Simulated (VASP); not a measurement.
# TiTe (P6_3/mmc) in VASP: settings compared, part 10 of 14

VASP 6.6.1. Earlier steps stand in the parts before.

## (142) Equation of state, PBEsol, 19.85 Å³/atom

The input, INCAR:

```
PREC     = Accurate       # precision mode
ENCUT    = 450            # plane-wave cutoff, eV
EDIFF    = 1E-6           # SCF threshold, eV
ISMEAR   = 0              # smearing method
SIGMA    = 0.01           # smearing width, eV
LREAL    = False          # projectors in reciprocal space
LASPH    = True           # aspherical terms in the spheres
NELM     = 100            # most SCF steps
ALGO     = Normal         # electronic algorithm
ISIF     = 2              # what is computed and relaxed
LWAVE    = False          # write WAVECAR
LCHARG   = False          # write CHGCAR
GGA      = PS             # functional
ADDGRID  = False
```

The input, KPOINTS:

```
regular mesh
0
Gamma
  5 5 3
```

The input, POSCAR:

```
TiTe
1.0
    3.8031892657      0.0000000000      0.0000000000
   -1.9015946329      3.2936585195      0.0000000000
    0.0000000000      0.0000000000      6.3383188101
Te Ti
2 2
Direct
    0.6666666667      0.3333333333      0.7500000000
    0.3333333333      0.6666666667      0.2500000000
    0.0000000000      0.0000000000      0.5000000000
    0.0000000000      0.0000000000      0.0000000000
```

Command:

```
> cat potpaw_PBE.64/Te/POTCAR potpaw_PBE.64/Ti_sv/POTCAR > POTCAR
> mpirun -np 1 vasp_std > vasp.out
```

Wall time 12 s (1 thread of AMD EPYC 9R14 (Zen 4), shared host); peak memory 0.15 GiB.

The run converged, but some of its settings lie outside the range that counts as converged, so its numbers aren't taken as properties of the crystal.

Results:

```yaml
Free_energy: -26.1480 eV
Pressure: 7.1 GPa
Band_gap_on_the_k_mesh: none (metal or under the smearing width)
```

Caveat: the k mesh is coarse (spacing up to 0.38 Å⁻¹), so the values aren't converged; the PAW data sets were made with another functional, which shifts forces and pressure a little.

## (143) Equation of state, PBEsol, 21.08 Å³/atom

INCAR is that of step 142.

KPOINTS is that of step 142.

The input, POSCAR:

```
TiTe
1.0
    3.8800420780      0.0000000000      0.0000000000
   -1.9400210390      3.3602150073      0.0000000000
    0.0000000000      0.0000000000      6.4664001628
Te Ti
2 2
Direct
    0.6666666667      0.3333333333      0.7500000000
    0.3333333333      0.6666666667      0.2500000000
    0.0000000000      0.0000000000      0.5000000000
    0.0000000000      0.0000000000      0.0000000000
```

Command:

```
> cat potpaw_PBE.64/Te/POTCAR potpaw_PBE.64/Ti_sv/POTCAR > POTCAR
> mpirun -np 1 vasp_std > vasp.out
```

It took 12 s on 1 thread of AMD EPYC 9R14 (Zen 4), shared host; peak memory 0.16 GiB.

These settings aren't checked as converged: the numbers below hold their error.

Results:

* Free energy: -26.2597 eV
* Pressure: 0.3 GPa
* Band gap on the k mesh: none (metal or under the smearing width)

Caveat: the k mesh is coarse (spacing up to 0.37 Å⁻¹), so the values aren't converged; the PAW data sets were made with another functional, which shifts forces and pressure a little.

## (144) Equation of state, PBEsol, 19.85 Å³/atom

Edit INCAR of step 143 so:

```diff
@@ -1,2 +1,2 @@
-PREC     = Accurate       # precision mode
+PREC     = Low            # precision mode
 ENCUT    = 450            # plane-wave cutoff, eV
@@ -4,3 +4,3 @@
 ISMEAR   = 0              # smearing method
-SIGMA    = 0.01           # smearing width, eV
+SIGMA    = 0.05           # smearing width, eV
 LREAL    = False          # projectors in reciprocal space
```

KPOINTS is that of step 143.

The input, POSCAR:

```
TiTe
1.0
    3.8031892657      0.0000000000      0.0000000000
   -1.9015946329      3.2936585195      0.0000000000
    0.0000000000      0.0000000000      6.3383188101
Te Ti
2 2
Direct
    0.6666666667      0.3333333333      0.7500000000
    0.3333333333      0.6666666667      0.2500000000
    0.0000000000      0.0000000000      0.5000000000
    0.0000000000      0.0000000000      0.0000000000
```

Potentials or basis: VASP PAW PBE potentials, release 64 (Te, Ti_sv).

Command:

```
> cat potpaw_PBE.64/Te/POTCAR potpaw_PBE.64/Ti_sv/POTCAR > POTCAR
> mpirun -np 1 vasp_std > vasp.out
```

It took 6.8 s on 1 thread of AMD EPYC 9R14 (Zen 4), shared host; peak memory 0.09 GiB.

These settings aren't checked as converged: the numbers below hold their error.

Results:

- Free energy: -26.1526 eV
- Pressure: 7.1 GPa
- Band gap on the k mesh: none (metal or under the smearing width)

Caveat: the k mesh is coarse (spacing up to 0.38 Å⁻¹), so the values aren't converged; the PAW data sets were made with another functional, which shifts forces and pressure a little.

## (145) Equation of state, PBEsol, 21.08 Å³/atom

INCAR is that of step 144.

KPOINTS is that of step 144.

The input, POSCAR:

```
TiTe
1.0
    3.8800420780      0.0000000000      0.0000000000
   -1.9400210390      3.3602150073      0.0000000000
    0.0000000000      0.0000000000      6.4664001628
Te Ti
2 2
Direct
    0.6666666667      0.3333333333      0.7500000000
    0.3333333333      0.6666666667      0.2500000000
    0.0000000000      0.0000000000      0.5000000000
    0.0000000000      0.0000000000      0.0000000000
```

Command:

```
> cat potpaw_PBE.64/Te/POTCAR potpaw_PBE.64/Ti_sv/POTCAR > POTCAR
> mpirun -np 1 vasp_std > vasp.out
```

Wall time 7 s (1 thread of AMD EPYC 9R14 (Zen 4), shared host); peak memory 0.09 GiB.

The run converged, but some of its settings lie outside the range that counts as converged, so its numbers aren't taken as properties of the crystal.

What came out:

* Free energy: -26.2651 eV
* Pressure: 0.3 GPa
* Band gap on the k mesh: none (metal or under the smearing width)

Caveat: the k mesh is coarse (spacing up to 0.37 Å⁻¹), so the values aren't converged; the PAW data sets were made with another functional, which shifts forces and pressure a little.

## (146) Equation of state, PBEsol, 19.85 Å³/atom

Edit INCAR of step 145 so:

```diff
@@ -1,2 +1,2 @@
-PREC     = Low            # precision mode
+PREC     = Normal         # precision mode
 ENCUT    = 450            # plane-wave cutoff, eV
```

KPOINTS is that of step 145.

The input, POSCAR:

```
TiTe
1.0
    3.8031892657      0.0000000000      0.0000000000
   -1.9015946329      3.2936585195      0.0000000000
    0.0000000000      0.0000000000      6.3383188101
Te Ti
2 2
Direct
    0.6666666667      0.3333333333      0.7500000000
    0.3333333333      0.6666666667      0.2500000000
    0.0000000000      0.0000000000      0.5000000000
    0.0000000000      0.0000000000      0.0000000000
```

Command:

```
> cat potpaw_PBE.64/Te/POTCAR potpaw_PBE.64/Ti_sv/POTCAR > POTCAR
> mpirun -np 1 vasp_std > vasp.out
```

Run time: 7.3 s. Hardware: 1 thread of AMD EPYC 9R14 (Zen 4), shared host; peak memory 0.11 GiB.

The run converged, but some of its settings lie outside the range that counts as converged, so its numbers aren't taken as properties of the crystal.

What came out:

```
Free energy            : -26.1498 eV
Pressure               : 7.1 GPa
Band gap on the k mesh : none (metal or under the smearing width)
```

Caveat: the k mesh is coarse (spacing up to 0.38 Å⁻¹), so the values aren't converged; the PAW data sets were made with another functional, which shifts forces and pressure a little.

## (147) Equation of state, PBEsol, 21.08 Å³/atom

INCAR is that of step 146.

KPOINTS is that of step 146.

The input, POSCAR:

```
TiTe
1.0
    3.8800420780      0.0000000000      0.0000000000
   -1.9400210390      3.3602150073      0.0000000000
    0.0000000000      0.0000000000      6.4664001628
Te Ti
2 2
Direct
    0.6666666667      0.3333333333      0.7500000000
    0.3333333333      0.6666666667      0.2500000000
    0.0000000000      0.0000000000      0.5000000000
    0.0000000000      0.0000000000      0.0000000000
```

Potentials or basis: VASP PAW PBE potentials, release 64 (Te, Ti_sv).

Command:

```
> cat potpaw_PBE.64/Te/POTCAR potpaw_PBE.64/Ti_sv/POTCAR > POTCAR
> mpirun -np 1 vasp_std > vasp.out
```

It took 7.4 s on 1 thread of AMD EPYC 9R14 (Zen 4), shared host; peak memory 0.11 GiB.

The run converged, but some of its settings lie outside the range that counts as converged, so its numbers aren't taken as properties of the crystal.

Results:

```yaml
Free_energy: -26.2616 eV
Pressure: 0.3 GPa
Band_gap_on_the_k_mesh: none (metal or under the smearing width)
```

Caveat: the k mesh is coarse (spacing up to 0.37 Å⁻¹), so the values aren't converged; the PAW data sets were made with another functional, which shifts forces and pressure a little.

## (148) Equation of state, PBEsol, 19.85 Å³/atom

Edit INCAR of step 147 so:

```diff
@@ -1,2 +1,2 @@
-PREC     = Normal         # precision mode
+PREC     = Accurate       # precision mode
 ENCUT    = 450            # plane-wave cutoff, eV
@@ -5,3 +5,3 @@
 SIGMA    = 0.05           # smearing width, eV
-LREAL    = False          # projectors in reciprocal space
+LREAL    = Auto         
 LASPH    = True           # aspherical terms in the spheres
```

KPOINTS is that of step 147.

The input, POSCAR:

```
TiTe
1.0
    3.8031892657      0.0000000000      0.0000000000
   -1.9015946329      3.2936585195      0.0000000000
    0.0000000000      0.0000000000      6.3383188101
Te Ti
2 2
Direct
    0.6666666667      0.3333333333      0.7500000000
    0.3333333333      0.6666666667      0.2500000000
    0.0000000000      0.0000000000      0.5000000000
    0.0000000000      0.0000000000      0.0000000000
```

Command:

```
> cat potpaw_PBE.64/Te/POTCAR potpaw_PBE.64/Ti_sv/POTCAR > POTCAR
> mpirun -np 1 vasp_std > vasp.out
```

Run time: 17 s. Hardware: 1 thread of AMD EPYC 9R14 (Zen 4), shared host; peak memory 0.16 GiB.

These settings aren't checked as converged: the numbers below hold their error.

What came out:

```
Free energy            : -26.1502 eV
Pressure               : 7.1 GPa
Band gap on the k mesh : none (metal or under the smearing width)
```

Caveat: the k mesh is coarse (spacing up to 0.38 Å⁻¹), so the values aren't converged; the PAW data sets were made with another functional, which shifts forces and pressure a little.

## (149) Equation of state, PBEsol, 21.08 Å³/atom

INCAR is that of step 148.

KPOINTS is that of step 148.

The input, POSCAR:

```
TiTe
1.0
    3.8800420780      0.0000000000      0.0000000000
   -1.9400210390      3.3602150073      0.0000000000
    0.0000000000      0.0000000000      6.4664001628
Te Ti
2 2
Direct
    0.6666666667      0.3333333333      0.7500000000
    0.3333333333      0.6666666667      0.2500000000
    0.0000000000      0.0000000000      0.5000000000
    0.0000000000      0.0000000000      0.0000000000
```

Command:

```
> cat potpaw_PBE.64/Te/POTCAR potpaw_PBE.64/Ti_sv/POTCAR > POTCAR
> mpirun -np 1 vasp_std > vasp.out
```

Wall time 16 s (1 thread of AMD EPYC 9R14 (Zen 4), shared host); peak memory 0.16 GiB.

The run converged, but some of its settings lie outside the range that counts as converged, so its numbers aren't taken as properties of the crystal.

Results:

| Quantity | Value |
| --- | --- |
| Free energy | -26.2625 eV |
| Pressure | 0.4 GPa |
| Band gap on the k mesh | none (metal or under the smearing width) |

Caveat: the k mesh is coarse (spacing up to 0.37 Å⁻¹), so the values aren't converged; the PAW data sets were made with another functional, which shifts forces and pressure a little.

## (150) Equation of state, PBEsol, 19.85 Å³/atom

Edit INCAR of step 149 so:

```diff
@@ -2,6 +2,6 @@
 ENCUT    = 450            # plane-wave cutoff, eV
-EDIFF    = 1E-6           # SCF threshold, eV
+EDIFF    = 0.01           # SCF threshold, eV
 ISMEAR   = 0              # smearing method
 SIGMA    = 0.05           # smearing width, eV
-LREAL    = Auto         
+LREAL    = False          # projectors in reciprocal space
 LASPH    = True           # aspherical terms in the spheres
```

KPOINTS is that of step 149.

The input, POSCAR:

```
TiTe
1.0
    3.8031892657      0.0000000000      0.0000000000
   -1.9015946329      3.2936585195      0.0000000000
    0.0000000000      0.0000000000      6.3383188101
Te Ti
2 2
Direct
    0.6666666667      0.3333333333      0.7500000000
    0.3333333333      0.6666666667      0.2500000000
    0.0000000000      0.0000000000      0.5000000000
    0.0000000000      0.0000000000      0.0000000000
```

Potentials or basis: VASP PAW PBE potentials, release 64 (Te, Ti_sv).

Command:

```
> cat potpaw_PBE.64/Te/POTCAR potpaw_PBE.64/Ti_sv/POTCAR > POTCAR
> mpirun -np 1 vasp_std > vasp.out
```

Run time: 8.3 s. Hardware: 1 thread of AMD EPYC 9R14 (Zen 4), shared host; peak memory 0.15 GiB.

These settings aren't checked as converged: the numbers below hold their error.

What came out:

- Free energy: -26.1492 eV
- Pressure: 6.2 GPa
- Band gap on the k mesh: none (metal or under the smearing width)

Caveat: the k mesh is coarse (spacing up to 0.38 Å⁻¹), so the values aren't converged; the PAW data sets were made with another functional, which shifts forces and pressure a little.

## (151) Equation of state, PBEsol, 21.08 Å³/atom

INCAR is that of step 150.

KPOINTS is that of step 150.

The input, POSCAR:

```
TiTe
1.0
    3.8800420780      0.0000000000      0.0000000000
   -1.9400210390      3.3602150073      0.0000000000
    0.0000000000      0.0000000000      6.4664001628
Te Ti
2 2
Direct
    0.6666666667      0.3333333333      0.7500000000
    0.3333333333      0.6666666667      0.2500000000
    0.0000000000      0.0000000000      0.5000000000
    0.0000000000      0.0000000000      0.0000000000
```

Command:

```
> cat potpaw_PBE.64/Te/POTCAR potpaw_PBE.64/Ti_sv/POTCAR > POTCAR
> mpirun -np 1 vasp_std > vasp.out
```

Run time: 8.3 s. Hardware: 1 thread of AMD EPYC 9R14 (Zen 4), shared host; peak memory 0.16 GiB.

These settings aren't checked as converged: the numbers below hold their error.

What came out:

```yaml
Free_energy: -26.2610 eV
Pressure: -0.2 GPa
Band_gap_on_the_k_mesh: none (metal or under the smearing width)
```

Caveat: the k mesh is coarse (spacing up to 0.37 Å⁻¹), so the values aren't converged; the PAW data sets were made with another functional, which shifts forces and pressure a little.

## (152) Equation of state, PBEsol, 19.85 Å³/atom

Edit INCAR of step 151 so:

```diff
@@ -2,3 +2,3 @@
 ENCUT    = 450            # plane-wave cutoff, eV
-EDIFF    = 0.01           # SCF threshold, eV
+EDIFF    = 0.001          # SCF threshold, eV
 ISMEAR   = 0              # smearing method
```

KPOINTS is that of step 151.

The input, POSCAR:

```
TiTe
1.0
    3.8031892657      0.0000000000      0.0000000000
   -1.9015946329      3.2936585195      0.0000000000
    0.0000000000      0.0000000000      6.3383188101
Te Ti
2 2
Direct
    0.6666666667      0.3333333333      0.7500000000
    0.3333333333      0.6666666667      0.2500000000
    0.0000000000      0.0000000000      0.5000000000
    0.0000000000      0.0000000000      0.0000000000
```

Command:

```
> cat potpaw_PBE.64/Te/POTCAR potpaw_PBE.64/Ti_sv/POTCAR > POTCAR
> mpirun -np 1 vasp_std > vasp.out
```

Wall time 9.1 s (1 thread of AMD EPYC 9R14 (Zen 4), shared host); peak memory 0.15 GiB.

The run converged, but some of its settings lie outside the range that counts as converged, so its numbers aren't taken as properties of the crystal.

Results:

```
Free energy            : -26.1497 eV
Pressure               : 6.6 GPa
Band gap on the k mesh : none (metal or under the smearing width)
```

Caveat: the k mesh is coarse (spacing up to 0.38 Å⁻¹), so the values aren't converged; the PAW data sets were made with another functional, which shifts forces and pressure a little.

## (153) Equation of state, PBEsol, 21.08 Å³/atom

INCAR is that of step 152.

KPOINTS is that of step 152.

The input, POSCAR:

```
TiTe
1.0
    3.8800420780      0.0000000000      0.0000000000
   -1.9400210390      3.3602150073      0.0000000000
    0.0000000000      0.0000000000      6.4664001628
Te Ti
2 2
Direct
    0.6666666667      0.3333333333      0.7500000000
    0.3333333333      0.6666666667      0.2500000000
    0.0000000000      0.0000000000      0.5000000000
    0.0000000000      0.0000000000      0.0000000000
```

Potentials or basis: VASP PAW PBE potentials, release 64 (Te, Ti_sv).

Command:

```
> cat potpaw_PBE.64/Te/POTCAR potpaw_PBE.64/Ti_sv/POTCAR > POTCAR
> mpirun -np 1 vasp_std > vasp.out
```

Run time: 9.2 s. Hardware: 1 thread of AMD EPYC 9R14 (Zen 4), shared host; peak memory 0.16 GiB.

These settings aren't checked as converged: the numbers below hold their error.

What came out:

| Quantity | Value |
| --- | --- |
| Free energy | -26.2615 eV |
| Pressure | -0.2 GPa |
| Band gap on the k mesh | none (metal or under the smearing width) |

Caveat: the k mesh is coarse (spacing up to 0.37 Å⁻¹), so the values aren't converged; the PAW data sets were made with another functional, which shifts forces and pressure a little.

## (154) Equation of state, PBEsol, 19.85 Å³/atom

Edit INCAR of step 153 so:

```diff
@@ -2,3 +2,3 @@
 ENCUT    = 450            # plane-wave cutoff, eV
-EDIFF    = 0.001          # SCF threshold, eV
+EDIFF    = 1E-4           # SCF threshold, eV
 ISMEAR   = 0              # smearing method
```

KPOINTS is that of step 153.

The input, POSCAR:

```
TiTe
1.0
    3.8031892657      0.0000000000      0.0000000000
   -1.9015946329      3.2936585195      0.0000000000
    0.0000000000      0.0000000000      6.3383188101
Te Ti
2 2
Direct
    0.6666666667      0.3333333333      0.7500000000
    0.3333333333      0.6666666667      0.2500000000
    0.0000000000      0.0000000000      0.5000000000
    0.0000000000      0.0000000000      0.0000000000
```

Command:

```
> cat potpaw_PBE.64/Te/POTCAR potpaw_PBE.64/Ti_sv/POTCAR > POTCAR
> mpirun -np 1 vasp_std > vasp.out
```

Run time: 10 s. Hardware: 1 thread of AMD EPYC 9R14 (Zen 4), shared host; peak memory 0.15 GiB.

These settings aren't checked as converged: the numbers below hold their error.

What came out:

```
Free energy            : -26.1497 eV
Pressure               : 7.0 GPa
Band gap on the k mesh : none (metal or under the smearing width)
```

Caveat: the k mesh is coarse (spacing up to 0.38 Å⁻¹), so the values aren't converged; the PAW data sets were made with another functional, which shifts forces and pressure a little.

## (155) Equation of state, PBEsol, 21.08 Å³/atom

INCAR is that of step 154.

KPOINTS is that of step 154.

The input, POSCAR:

```
TiTe
1.0
    3.8800420780      0.0000000000      0.0000000000
   -1.9400210390      3.3602150073      0.0000000000
    0.0000000000      0.0000000000      6.4664001628
Te Ti
2 2
Direct
    0.6666666667      0.3333333333      0.7500000000
    0.3333333333      0.6666666667      0.2500000000
    0.0000000000      0.0000000000      0.5000000000
    0.0000000000      0.0000000000      0.0000000000
```

Command:

```
> cat potpaw_PBE.64/Te/POTCAR potpaw_PBE.64/Ti_sv/POTCAR > POTCAR
> mpirun -np 1 vasp_std > vasp.out
```

Run time: 10 s. Hardware: 1 thread of AMD EPYC 9R14 (Zen 4), shared host; peak memory 0.16 GiB.

These settings aren't checked as converged: the numbers below hold their error.

What came out:

| Item | Value |
| --- | --- |
| Free energy | -26.2615 eV |
| Pressure | 0.3 GPa |
| Band gap on the k mesh | none (metal or under the smearing width) |

Caveat: the k mesh is coarse (spacing up to 0.37 Å⁻¹), so the values aren't converged; the PAW data sets were made with another functional, which shifts forces and pressure a little.

## (156) Equation of state, PBEsol, 19.85 Å³/atom

Edit INCAR of step 155 so:

```diff
@@ -2,3 +2,3 @@
 ENCUT    = 450            # plane-wave cutoff, eV
-EDIFF    = 1E-4           # SCF threshold, eV
+EDIFF    = 1E-5           # SCF threshold, eV
 ISMEAR   = 0              # smearing method
```

KPOINTS is that of step 155.

The input, POSCAR:

```
TiTe
1.0
    3.8031892657      0.0000000000      0.0000000000
   -1.9015946329      3.2936585195      0.0000000000
    0.0000000000      0.0000000000      6.3383188101
Te Ti
2 2
Direct
    0.6666666667      0.3333333333      0.7500000000
    0.3333333333      0.6666666667      0.2500000000
    0.0000000000      0.0000000000      0.5000000000
    0.0000000000      0.0000000000      0.0000000000
```

Potentials or basis: VASP PAW PBE potentials, release 64 (Te, Ti_sv).

Command:

```
> cat potpaw_PBE.64/Te/POTCAR potpaw_PBE.64/Ti_sv/POTCAR > POTCAR
> mpirun -np 1 vasp_std > vasp.out
```

Wall time 11 s (1 thread of AMD EPYC 9R14 (Zen 4), shared host); peak memory 0.15 GiB.

The run converged, but some of its settings lie outside the range that counts as converged, so its numbers aren't taken as properties of the crystal.

Results:

| Quantity | Value |
| --- | --- |
| Free energy | -26.1497 eV |
| Pressure | 7.1 GPa |
| Band gap on the k mesh | none (metal or under the smearing width) |

Caveat: the k mesh is coarse (spacing up to 0.38 Å⁻¹), so the values aren't converged; the PAW data sets were made with another functional, which shifts forces and pressure a little.

## (157) Equation of state, PBEsol, 21.08 Å³/atom

INCAR is that of step 156.

KPOINTS is that of step 156.

The input, POSCAR:

```
TiTe
1.0
    3.8800420780      0.0000000000      0.0000000000
   -1.9400210390      3.3602150073      0.0000000000
    0.0000000000      0.0000000000      6.4664001628
Te Ti
2 2
Direct
    0.6666666667      0.3333333333      0.7500000000
    0.3333333333      0.6666666667      0.2500000000
    0.0000000000      0.0000000000      0.5000000000
    0.0000000000      0.0000000000      0.0000000000
```

Command:

```
> cat potpaw_PBE.64/Te/POTCAR potpaw_PBE.64/Ti_sv/POTCAR > POTCAR
> mpirun -np 1 vasp_std > vasp.out
```

Run time: 11 s. Hardware: 1 thread of AMD EPYC 9R14 (Zen 4), shared host; peak memory 0.16 GiB.

The run converged, but some of its settings lie outside the range that counts as converged, so its numbers aren't taken as properties of the crystal.

Results:

- Free energy: -26.2615 eV
- Pressure: 0.3 GPa
- Band gap on the k mesh: none (metal or under the smearing width)

Caveat: the k mesh is coarse (spacing up to 0.37 Å⁻¹), so the values aren't converged; the PAW data sets were made with another functional, which shifts forces and pressure a little.

(Continued in part 11 of 14.)
